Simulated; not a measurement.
# InGaO3 (database structure): how the settings move a single-point run, part 2 of 2

Aim: see which settings change the result for InGaO3 (database structure), by how much, and at what cost.

Reference level DFT PBE, plane waves, PAW, scalar-relativistic, no spin polarisation. The steps go on from the part before.

## Step 5: Changing settings: mp_grid.grid [4, 4, 1]

The input, input.yaml:

```yaml
crystal:
  lattice:
    - [1.640512, 2.841446, 0.0]
    - [-1.640512, 2.841446, 0.0]
    - [0.0, 0.0, 11.933611]
  atoms:
    - { symbol: O, position: [0.3333, 0.3334, 0.0861] }
    - { symbol: O, position: [0.6666, 0.6667, 0.5861] }
    - { symbol: O, position: [0.3333, 0.3334, 0.4139] }
    - { symbol: O, position: [0.6667, 0.6667, 0.9139] }
    - { symbol: O, position: [0.0, 0.0, 0.25] }
    - { symbol: O, position: [0.0, 0.0, 0.75] }
    - { symbol: Ga, position: [0.3333, 0.3334, 0.25] }
    - { symbol: Ga, position: [0.6666, 0.6667, 0.75] }
    - { symbol: In, position: [0.0, 0.0, 0.0] }
    - { symbol: In, position: [0.0, 0.0, 0.5] }
  symmetry: { tolerance: 0.0003 }
kpoints:
  mp_grid: { grid: [4, 4, 1], shift: [0, 0, 0] }
magnetization:
  spin_polarized: false
scf:
  occupations: { method: fermi_dirac }
hamiltonian:
  pseudopotentials: { kind: paw }
  xc: pbe
basis:
  ecutwfc: 420
output:
  forces: true
  stress: true
  eigenvalues: true
```

Run with:

```
> dft run input.yaml --threads 1 --pin off --max-ram 2560MiB --backend cpu --events-out ev --progress --plain --runs-dir out
```

The program printed:

```text
Warning: the atoms were moved onto the symmetric positions of the space group found under crystal.symmetry.tolerance 3.0e-4 (fractional; no operation is sought that the atoms, as they stand in a round, miss by more than twice it, and no atom is moved by as much as it), and the run uses the moved positions. Before a round's move an operation carried an atom to 3.61e-4 Å from where it should land, the largest such distance. Atom 0 (counting from 0) moved farthest, by 1.89e-4 Å; the longest move in fractions of the cell, of whichever atom, is 0.24 of the tolerance, in 1 round. To run the atoms as typed, lower crystal.symmetry.tolerance until the operations that they miss are no longer found, or set crystal.symmetry.detect: false (a key that needs symmetry detection or time reversal refuses this as the deck is read). The positions used, in the order of the run's atom list: position: [0.3333333333333333, 0.3333333333333333, 0.0861]; position: [0.6666666666666666, 0.6666666666666667, 0.5861]; position: [0.3333333333333333, 0.3333333333333333, 0.4139]; position: [0.6666666666666666, 0.6666666666666667, 0.9139]; position: [-4.62479989200848e-18, -4.258881658794622e-18, 0.25]; position: [-4.62479989200848e-18, -4.258881658794622e-18, 0.75]; position: [0.33333333333333337, 0.3333333333333333, 0.25]; position: [0.6666666666666666, 0.6666666666666667, 0.75]; position: [-4.62479989200848e-18, -4.258881658794622e-18, 0.0]; position: [-4.62479989200848e-18, -4.258881658794622e-18, 0.5]; The lattice was moved too: crystal.lattice misses the space group found at crystal.symmetry.tolerance 3.0e-4 in a digit that the deck types, which is why this is a warning: making the lattice exact moves one of its numbers by a whole unit of that number's last typed decimal, or more. The operation that it misses by the most changes a squared length by the fraction 2.52e-6. The run uses the lattice that is a stretch of the typed one, with no rotation, onto the one that keeps every operation to a double's rounding (on a very oblique basis the stretch itself rounds by more); the deck's lattice vector that moved farthest moved by 2.39e-6 Å. To run the lattice as typed, set crystal.symmetry.tolerance under 2.52e-6, the least fraction by which an operation that the lattice misses changes a squared length (the same key also sets how far an atom may lie from its image, so lowering it can lose operations that the atoms keep only within it), or set crystal.symmetry.detect: false, as for the atoms. crystal.lattice made exact, in Å and degrees: [[1.6405108064943268, 2.841448067213969, 0.0], [-1.6405108064943268, 2.841448067213969, 0.0], [0.0, 0.0, 11.933611]]. Pasted over the deck's crystal.lattice, beside positions in fractional coordinates, it runs the same cell (given as lengths and angles, that cell in the form's own orientation, a rigid turn of the misfit's size from the one run here, for which a checkpoint.post_process_only pass over this run's state can be refused: where this run relaxes nothing, give such a pass this deck's own crystal.lattice, as typed; behind a relaxation, as crystal.lattice, the state's own cell, identity.cell in its checkpoint.json), and a matrix so pasted ends this notice, except on a very skew basis of the lattice, where the rounding of the pasted numbers themselves can read as a misfit: the cell is then moved again, and that move is told again. The lattice as run is in this notice's lattice.as_run_ang field (Run.prep()["deck_notices"] in Python, the deck_notice line of an events file, deck_notices of dft run --dry-run=json, or deck_notices in record.json in the deck's checkpoint.write directory).
Warning: RAYON_NUM_THREADS=1 ignored (pool sized by the plan → 1); use --threads N
Engine: dft, aarch64-unknown-linux-gnu
Pseudopotentials: kind: paw
Pseudopotential: O, paw, valence charge 6, recommended cutoff 420 eV (normal), O.paw
Pseudopotential: Ga, paw, valence charge 13, recommended cutoff 420 eV (normal), Ga.paw
Pseudopotential: In, paw, valence charge 13, recommended cutoff 420 eV (normal), In.paw
Functional definition: PBE
  parameter kappa = 0.804
  parameter beta = 0.06672455060314922
  exchange = pbe_x(kappa = kappa, mu = beta*pi^2/3)
  correlation = pbe_c(beta = beta)
Crystal: 10 atoms, lattice volume = 111.255 Å³
Basis set: ecut = 420 eV, 2199 PW (Γ), exchange–correlation on 48×48×160 points (8 copies of the dense FFT grid, shifted against one another)
Bands: 54, of which v1, the nominal top of the filled ones, is band 44 counted from 1 (43 counted from 0)
Symmetry: 24 space group operations
Space group: P63/mmc (ITA 194), of the structure as read, at distance tolerance 1.4e-3 Å
k-points: 4 of 16
Non-local potential: O, projectors of the file, l = 0: 2, l = 1: 2, l = 2: 1
Non-local potential: Ga, projectors of the file, l = 0: 2, l = 1: 2, l = 2: 3, l = 3: 1
Non-local potential: In, projectors of the file, l = 0: 2, l = 1: 2, l = 2: 2, l = 3: 2
PAW form: soft (Blöchl's): semilocal exchange-correlation on the pseudo side does not see the compensation charge
PAW one-centre angular grid: O, 110 points (default); XC on 64 Gauss nodes
PAW one-centre angular grid: Ga, 590 points (default); XC on 64 Gauss nodes
PAW one-centre angular grid: In, 590 points (default); XC on 64 Gauss nodes
Initial density: superposition of atomic densities (neutral atoms: chi_scale 0, normalization atom), corrected by the library's trained network
Initial wavefunctions: pseudopotential atomic-orbital guess
Functional: x = pbe(κ = 0.804, μ = 0.2195149727645171), c = pbe(β = 0.06672455060314922)
SCF iter   1: F=—  HF=-22167.998235 eV  |F-HF|=—  |Δ(HF+E_count)|=         —  Δρ=1.42e-3  dr2=3.23e-3  ethr=1.77e-3  ⟨swp⟩=6.8  Hψ=826  notcnv=0
preconditioner: auto → Resta (q_TF=auto, 2.624 Å⁻¹)  ε∞=4.7  [insulator: Δε(μ)=1.914 eV  Ē_g=17.198 eV  σ=0.100 eV  W_gap=1.00  n_scr=38 (ndim 8)  ℏωp=33.0 eV  f_vac=0.035  D(μ)=0.00/eV (n_scr^D=0)  ε∞_Penn≈4.7]
SCF iter   2: F=—  HF=-22167.998619 eV  |F-HF|=—  |Δ(HF+E_count)|=   3.83e-4  Δρ=7.45e-4  dr2=8.23e-4  ethr=3.67e-6  ⟨swp⟩=2.0  Hψ=418  notcnv=0
SCF iter   3: F=—  HF=-22167.998849 eV  |F-HF|=—  |Δ(HF+E_count)|=   2.30e-4  Δρ=3.52e-4  dr2=2.11e-4  ethr=9.35e-7  ⟨swp⟩=2.0  Hψ=351  notcnv=0
automatic band count: iteration 3 solves 51 bands in place of 54: the levels show a gap, and the empty bands left out lie too high to hold charge; the band table lists the bands solved (type scf.n_extra_bands for more)
SCF iter   4: F=—  HF=-22167.998817 eV  |F-HF|=—  |Δ(HF+E_count)|=   3.21e-5  Δρ=9.32e-5  dr2=9.17e-6  ethr=2.40e-7  ⟨swp⟩=2.0  Hψ=344  notcnv=0
SCF iter   5: F=—  HF=-22167.998807 eV  |F-HF|=—  |Δ(HF+E_count)|=   1.00e-5  Δρ=2.65e-5  dr2=7.18e-7  ethr=1.04e-8  ⟨swp⟩=2.0  Hψ=351  notcnv=0
SCF iter   6: F=—  HF=-22167.998807 eV  |F-HF|=—  |Δ(HF+E_count)|=   3.05e-7  Δρ=1.43e-5  dr2=1.59e-7  ethr=1.14e-10  ⟨swp⟩=7.8  Hψ=910  notcnv=0
SCF iter   7: F=-22167.998807 eV  HF=-22167.998807 eV  |F-HF|=8.39e-9  |Δ(HF+E_count)|=   1.63e-8  Δρ=6.03e-6  dr2=3.24e-8  ethr=1.14e-10  ⟨swp⟩=5.0  Hψ=763  notcnv=0
SCF 1 converged in 7 iterations: F = -22167.998807 eV  dr2 = 3.24e-8
SCF converged after 7 iterations
Free energy (F): -22167.998807 eV
Harris-Foulkes:  -22167.998807 eV  (|F-HF|=8.39e-9)
Internal energy: -22167.998749 eV  (E = F + TS)
E sigma→0 (E₀):  -22167.998778 eV
Entropy (-TS):   -0.000058 eV (-0.006 meV/atom)
Fermi energy:    10.439740 eV
--- Per-component energies (eV) ---
  E_band       = 32.969878
  E_kinetic    = 1787.062461
  E_local      = -7303.585744  (includes V_loc(G=0)·N_el)
  E_nonlocal   = 1899.979194
  E_hartree    = 3111.692798
  E_xc         = -1007.831933
  E_vxc        = -876.856628  (∫ρ·V_xc dr)
  E_paw        = -13269.988653  (= ΣΔE_a)
  E_vpaw       = -1697.032280  (= ΣTr[D̂ρ^β])
  E_aug_tail   = 0.014723  (compensation charges beyond the density's cutoff)
  E_ewald      = -7385.341596
  E_smearing   = -0.000058  (= −TS)
  E_closure    = -0.000000  (closes the sum)
  Σ components = -22167.998807   (vs F -22167.998807, Δ=0.00e0)
--- Forces (eV/Å), atoms counted from 1 ---
  atom   1  O     -0.00000000    -0.00000000     0.49391352
  atom   2  O      0.00000000     0.00000000     0.49391352
  atom   3  O     -0.00000000     0.00000000    -0.49391352
  atom   4  O      0.00000000     0.00000000    -0.49391352
  atom   5  O     -0.00000000    -0.00000000    -0.00000000
  atom   6  O      0.00000000     0.00000000     0.00000000
  atom   7  Ga    -0.00000000     0.00000000     0.00000000
  atom   8  Ga     0.00000000     0.00000000    -0.00000000
  atom   9  In     0.00000000     0.00000000     0.00000000
  atom  10  In     0.00000000    -0.00000000     0.00000000
  max |Σ_I F_I| component: 1.11e-16 eV/Å
--- Stress (GPa, compression-positive) ---
       15.840868      -0.000000      -0.000000
       -0.000000      15.840868       0.000000
       -0.000000       0.000000      12.761097
  P = ⅓ Tr σ = 14.8143 GPa (148.143 kbar)
--- Band table (eV) ---
  k-point 0: bands = ["-9.2609", "-8.9884", "-8.4980", "-8.1045", "-7.2206", "-7.2060", "-3.6673", "-3.6673", "-3.6664", "-3.6664", "-3.2611", "-3.2369", "-3.2369", "-3.2058", "-3.2058", "-2.9691", "-2.9691", "-2.9362", "-2.9362", "-2.8122", "-2.6448", "-2.5066", "-2.5066", "-2.5057", "-2.5057", "-2.3642", "4.5874", "5.0714", "5.6507", "6.8189", "7.1595", "7.1595", "7.2889", "7.2889", "7.6003", "8.2073", "8.2073", "8.3907", "8.3907", "8.9432", "8.9432", "8.9856", "8.9856", "9.1323", "11.2861", "13.5539", "13.8168", "15.1634", "15.7076", "16.3411", "20.1371"]
  k-point 1: bands = ["-8.8366", "-8.6839", "-8.0973", "-7.9140", "-7.5030", "-7.4833", "-3.5511", "-3.5413", "-3.5335", "-3.5326", "-3.2783", "-3.2749", "-3.2352", "-3.2155", "-3.1387", "-3.0081", "-2.8027", "-2.7788", "-2.7730", "-2.6562", "-2.6169", "-2.4924", "-2.4905", "-2.3947", "-2.2288", "-1.9151", "3.6889", "4.4733", "4.6992", "5.6141", "6.2236", "6.2514", "6.3703", "6.5797", "6.6762", "7.5355", "7.6195", "7.8896", "8.0672", "8.6587", "8.7070", "9.0036", "9.1375", "9.3672", "13.9023", "14.8501", "14.9964", "15.5451", "17.5159", "17.8286", "18.5585"]
  k-point 2: bands = ["-8.3561", "-8.2897", "-7.9403", "-7.8759", "-7.6427", "-7.4669", "-3.4056", "-3.3905", "-3.3900", "-3.3451", "-3.3250", "-3.2447", "-3.2232", "-3.1997", "-2.9158", "-2.8869", "-2.8668", "-2.8488", "-2.7652", "-2.7381", "-2.4606", "-2.4273", "-2.3264", "-2.3263", "-1.6187", "-1.4960", "2.7093", "2.7625", "4.2464", "4.8083", "5.0357", "5.5009", "5.6850", "5.9647", "6.7757", "6.8945", "7.1013", "7.3542", "8.2600", "8.5736", "8.6185", "9.0290", "9.0567", "9.2445", "15.2644", "15.4803", "15.8919", "16.5494", "17.2457", "17.3568", "18.7054"]
  k-point 3: bands = ["-8.3353", "-8.3146", "-7.8034", "-7.8027", "-7.6917", "-7.6816", "-3.4547", "-3.4456", "-3.3553", "-3.3220", "-3.3152", "-3.3084", "-3.2537", "-3.2491", "-2.8731", "-2.8656", "-2.6982", "-2.6868", "-2.6390", "-2.6276", "-2.5130", "-2.4179", "-2.3171", "-2.2622", "-1.8641", "-1.7046", "2.9922", "3.3167", "4.3382", "4.6383", "4.9121", "5.0587", "5.5204", "5.6090", "6.5192", "6.9211", "7.1601", "7.8046", "7.8743", "7.9251", "8.8731", "9.0016", "9.0939", "9.1830", "16.2379", "16.4115", "16.6397", "16.8837", "17.9287", "18.1344", "18.5064"]
```

Run time: 2.3 s. Hardware: 1 thread, shared host; peak memory 0.35 GiB.

Changing the k-point mesh moves the energy by +3.3 meV/atom, and the gap on the mesh goes from 1.96 to 1.92 eV. The energy is not variational in the mesh, so the sign tells nothing. A gap read on a mesh depends on which points the mesh holds, and a coarse mesh shifts the density too. These settings are too coarse to quote as the system's properties.

## Step 6: Changing settings: occupations.method cold, occupations.width 0.15, chi_scale 0.0, xc_grid 3

The input, input.yaml:

```yaml
crystal:
  lattice:
    - [1.640512, 2.841446, 0.0]
    - [-1.640512, 2.841446, 0.0]
    - [0.0, 0.0, 11.933611]
  atoms:
    - { symbol: O, position: [0.3333, 0.3334, 0.0861] }
    - { symbol: O, position: [0.6666, 0.6667, 0.5861] }
    - { symbol: O, position: [0.3333, 0.3334, 0.4139] }
    - { symbol: O, position: [0.6667, 0.6667, 0.9139] }
    - { symbol: O, position: [0.0, 0.0, 0.25] }
    - { symbol: O, position: [0.0, 0.0, 0.75] }
    - { symbol: Ga, position: [0.3333, 0.3334, 0.25] }
    - { symbol: Ga, position: [0.6666, 0.6667, 0.75] }
    - { symbol: In, position: [0.0, 0.0, 0.0] }
    - { symbol: In, position: [0.0, 0.0, 0.5] }
  symmetry: { tolerance: 0.0003 }
kpoints:
  mp_grid: { grid: [6, 6, 2], shift: [0, 0, 0] }
magnetization:
  spin_polarized: false
scf:
  occupations: { method: cold, width: 0.15 }
  initial_density: { chi_scale: 0.0 }
hamiltonian:
  pseudopotentials: { kind: paw }
  xc: pbe
basis:
  ecutwfc: 420
  xc_grid: 3
output:
  forces: true
  stress: true
  eigenvalues: true
  write_density: true
  write_potential: true
  elf: true
  volumetric_format: npy
```

Run with:

```
> dft run input.yaml --threads 1 --pin off --max-ram 2560MiB --backend cpu --events-out ev --progress --plain --runs-dir out
```

The program printed (excerpt; [...] marks lines left out):

```text
Warning: the atoms were moved onto the symmetric positions of the space group found under crystal.symmetry.tolerance 3.0e-4 (fractional; no operation is sought that the atoms, as they stand in a round, miss by more than twice it, and no atom is moved by as much as it), and the run uses [...]
Warning: RAYON_NUM_THREADS=1 ignored (pool sized by the plan → 1); use --threads N
[...]
[... 5 set-up lines as earlier in the session ...]
[...]
Crystal: 10 atoms, lattice volume = 111.255 Å³
Basis set: ecut = 420 eV, 2199 PW (Γ), exchange–correlation on 72×72×240 points (27 copies of the dense FFT grid, shifted against one another)
Bands: 54, of which v1, the nominal top of the filled ones, is band 44 counted from 1 (43 counted from 0)
[... 1 set-up line as earlier in the session ...]
[...]
Free energy (F): -22168.032251 eV
[...]
E sigma→0 (E₀):  -22168.032251 eV
Fermi energy:    10.418958 eV
Step filling:    the computed levels leave a gap of 1.9596 eV = 13.1 smearing widths at the electron count; against every level under it full and every level over it empty, smearing changes F+E_penalty+E_count by -3.93e-21 meV and its σ→0 estimate by -6.02e-19 meV
[...]
--- Forces (eV/Å), atoms counted from 1 ---
  atom   1  O     -0.00000000    -0.00000000     0.48694019
  atom   2  O      0.00000000     0.00000000     0.48694019
  atom   3  O     -0.00000000    -0.00000000    -0.48694019
  atom   4  O      0.00000000     0.00000000    -0.48694019
  atom   5  O     -0.00000000     0.00000000    -0.00000000
  atom   6  O      0.00000000     0.00000000     0.00000000
  atom   7  Ga    -0.00000000     0.00000000    -0.00000000
  atom   8  Ga     0.00000000     0.00000000     0.00000000
[...]
--- Stress (GPa, compression-positive) ---
       15.860902      -0.000000       0.000000
       -0.000000      15.860902      -0.000000
        0.000000      -0.000000      12.919069
  P = ⅓ Tr σ = 14.8803 GPa (148.803 kbar)
--- Band table (eV; the first three rows and the last of 14) ---
[...]
```

Wall time 9.8 s (1 thread, shared host); peak memory 0.42 GiB.

Changing the smearing, start and numerical grids leaves the energy as it was (0.0 meV/atom).

## Step 7: Side by side

This closing draws on all 2 parts.

```tsv
run	ending	energy change	pressure (GPa)	gap (eV)	force (eV/Å)	cycles	time
reference	converged	0	14.9	1.96	0.49	7	7.5 s
1: lower_state_search standard, eigensolver.kind davidson	converged	0.0 meV/atom	14.9	1.96	0.49	7	9 s
2: symmetry.detect false, tolerance left out	converged	0.0 meV/atom	14.9	1.96	0.49	7	22 s
3: mp_grid.grid [4, 4, 1]	converged	+3.3 meV/atom	14.8	1.92	0.49	7	2.3 s
4: occupations.method cold, occupations.width 0.15, chi_scale 0.0, xc_grid 3	converged	0.0 meV/atom (σ→0)	14.9	1.96	0.49	9	9.8 s
```

Times don't compare one to one where runs were asked for different outputs or read a saved state (see the inputs); cycles may leave out searches for a lower state.

Residual by cycle in the longest SCF loop of each run; runs are numbered as in the table. The quantity is the density residual dr2, in eV.

```tsv
cycle	reference	run 1	run 2	run 3	run 4
1	0.00376	0.0037	0.00376	0.00323	32.9
2	8.7e-4	8.7e-4	8.7e-4	8.2e-4	1.65
3	2.2e-4	1.4e-4	2.2e-4	2.1e-4	0.527
4	1.0e-5	1.2e-5	1.0e-5	9.2e-6	0.0257
5	1.6e-6	1.8e-6	1.6e-6	7.2e-7	0.0051
6	2.3e-7	6.8e-7	2.2e-7	1.6e-7	3.3e-4
7	1.3e-8	2.4e-8	1.2e-8	3.2e-8	1.5e-5
8	-	-	-	-	8.7e-7
9	-	-	-	-	2.8e-8
```

**Reading.** The structure is not at rest: the sound run finds 15 GPa, so these are no properties of the relaxed crystal. 

The gaps are Kohn-Sham values of a semilocal functional, not quasiparticle or optical gaps. Such gaps usually fall short of the measured ones.
